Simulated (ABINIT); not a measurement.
Runs of ABINIT 10.8.3 (patched build) on CsH. The structure is cubic, space group Pm-3m (No. 221). Conventional cell: a = 3.818 Å, b = 3.818 Å, c = 3.818 Å, α = 90.00°, β = 90.00°, γ = 90.00°. Cs (site symmetry m-3m) is surrounded by 8 H at 3.31 Å. Around H (site symmetry m-3m) lie 8 Cs at 3.31 Å. The cell comes from a database or a generator and needn't be the stable form of this composition.

```csv
task,level,potentials or basis,cell,k mesh,cutoff (eV),smearing,three-body term of D3,model dielectric constant (diemac),fine-grid cutoff,pulay history (npulayit),other keys,gap on the mesh (eV),pressure (GPa),V0 of scaled cells (Å³/atom),B0 (GPa)
equation of state,BLYP+D3(BJ),SPMS NC PBE v1.0,as given,"7 × 7 × 7, shifted",707,fermi-dirac 0.1 eV,yes,1000,-,-,"vdw3 = yes; diemac = 1000; kshift = [0.5, 0.5, 0.5]",-,-,(b),14
single point,PBE,JTH PAW PBE v2.0,as given,7 × 7 × 7,816,fermi-dirac 0.05 eV,-,-,1414.99 eV,-,-,3.05,0.5,-,-
electric field gradients,PBE+D3,JTH PAW PBE v2.0,cell strained at random at fixed volume,7 × 7 × 7,816,cold (ABINIT) 0.1 eV,-,-,1414.99 eV,4,npulayit = 4; width = 0.1,2.91,0.2,-,-
single point,PBE,JTH PAW PBE v2.0,"atoms moved at random, drawn with an rms of 0.05 Å",7 × 7 × 7,816,fermi-dirac 0.05 eV,-,-,1414.99 eV,-,-,3.06,0.5,-,-
equation of state,PBE,JTH PAW PBE v2.0,as given,7 × 7 × 7,816,fermi-dirac 0.05 eV,-,-,1414.99 eV,-,-,-,-,(a),12
```

Alike in all rows: no spin polarisation.

Task: Estimate the missing entries.

Result: (a) 28.91; (b) 27.41.

Caveats: spin-orbit coupling is left out, which moves the levels of the heavy elements (some runs); an odd mesh through Γ misses points on the zone boundary, where band edges often lie (some runs); pressures at fixed basis lie under the slope of the energies (some runs); the potentials were made for another functional, which shifts forces and pressure (some runs).

A k mesh can miss the band edges, and the runs leave out spin-orbit coupling on Cs.

Run times: 5 timed runs behind this (inputs of 2 atoms) took 9.4 to 68 s of wall time each (median 60 s), on one thread of AMD EPYC 9R45 (Zen 5). For example: PBE single point (2 runs), 9.4 to 57 s each; PBE equation of state, 60 s; BLYP+D3(BJ) equation of state, 68 s. Each time covers all that its run computed. The hosts were shared with other jobs, which can slow a run.
